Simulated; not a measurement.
# All-electron card of Ti$_{3}$Hg

```
Ti Hg
1.0
     4.16540    0.00000    0.00000
     0.00000    4.16540    0.00000
     0.00000    0.00000    4.16540
Ti Hg
3 1
Direct
  0.00000 0.50000 0.50000
  0.50000 0.00000 0.50000
  0.50000 0.50000 0.00000
  0.00000 0.00000 0.00000
```

Atom numbers follow the list: Ti1, Ti2, Ti3, Hg4.

The cell is COD entry 1522698, as deposited and not checked against the literature; nothing was relaxed.

Spin–orbit coupling is left out, though it moves levels of the heavy atoms by tenths of an eV or more.

Methods: DFT, PBE, all-electron LAPW, scalar-relativistic; DFT, PBE, PAW with the program's default frozen-core files, scalar-relativistic.

For LAPW: a Γ-centred 9×9×9 k mesh, Fermi–Dirac smearing of 0.03 eV, basis error target 0.5 meV/atom, no spin polarisation. PAW takes a cutoff of 420 eV at this cell. The runs share mesh, smearing and spin set-up. Values come from LAPW unless marked.

```
Pressure at this cell : -2.26 GPa
Volume per atom       : 121.9 bohr³
```

(1) Density of states at the Fermi level (0.2 eV bin): what does the calculation give?

(2) Bader charges (from the PAW run): what does the calculation give?

(3) Predict this quantity. Löwdin charges (with 0.94 e of the cell spilling out of the atomic basis, so their sizes and signs hang on that basis).

(4) Predict this quantity. Band gap.

## Answers

(1) 5.05 states/eV per cell.

(2) Ti1 +0.64, Hg4 -1.92 e.

(3) Ti1 0.00, Hg4 0.94 e.

(4) none: bands cross the Fermi level, a metal.

Timing: of two timed runs behind this (inputs of 4 atoms), the shorter needed 23 s of wall time and the longer 32 s, on one thread (processor not recorded). The program was a development build.
